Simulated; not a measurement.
Runs of the program on ZrS. It takes space group Fm-3m (No. 225, cubic). The conventional cell has a = 5.250 Å, b = 5.250 Å, c = 5.250 Å, α = 90.00°, β = 90.00°, γ = 90.00°. Around Zr (site symmetry m-3m) lie 6 S at 2.62 Å. Around S (site symmetry m-3m) lie 6 Zr at 2.62 Å.

```csv
task,level,U,cell,k mesh,cutoff (eV),smearing,mesh quality,gap on the mesh (eV),pressure (GPa),relaxed volume (Å³/atom)
single point,PBEsol,-,as given,5 × 5 × 5,212,fermi-dirac 0.03 eV,coarse,none,-6.9,-
relaxation of cell and atoms,LDA,-,relaxed,9 × 9 × 9,-,fermi-dirac 0.05 eV,not flagged,-,0.0,16.91
density of states,PBEsol+U,Zr d U = 6 eV,as given,9 × 9 × 9,212,fermi-dirac 0.05 eV,not flagged,none,(a),-
band structure,r2SCAN,-,as given,9 × 9 × 9,212,fermi-dirac 0.05 eV,not flagged,-,-2.0,-
relaxation of cell and atoms,PBEsol+D4,-,relaxed,9 × 9 × 9,-,fermi-dirac 0.05 eV,not flagged,-,0.0,(b)
```

Alike in all rows: potentials or basis all-electron LAPW, scalar-relativistic; no spin polarisation; basis error allowed 0.001 eV/atom.

Estimate the missing entries.

(a) 0.9; (b) 17.03.

Caveats: some runs use coarse meshes; the k mesh is thin for a metal, which can move the energy by tens of meV per atom (some runs); U is the effective U less J, on atomic orbitals that reach past the spheres (some runs); U without spin polarisation on a metal has little footing (some runs).

A k mesh can miss the band edges, and the runs leave out spin-orbit coupling on Zr.

A gap of «none» marks a metal or a gap under the smearing width.

Not every run made on this cell is shown here.

Cost: 5 timed runs behind this (inputs of 2 atoms) took 2.5 to 18 s of wall time each (median 11 s), on one thread of AMD EPYC 9R45 (Zen 5) or Arm Neoverse V2. For example: PBEsol single point, 2.5 s; r2SCAN band structure, 11 s; PBEsol+D4 cell relaxation, 18 s; LDA cell relaxation, 18 s. This isn't a like-for-like benchmark. The hosts were shared, and the program was a development build.
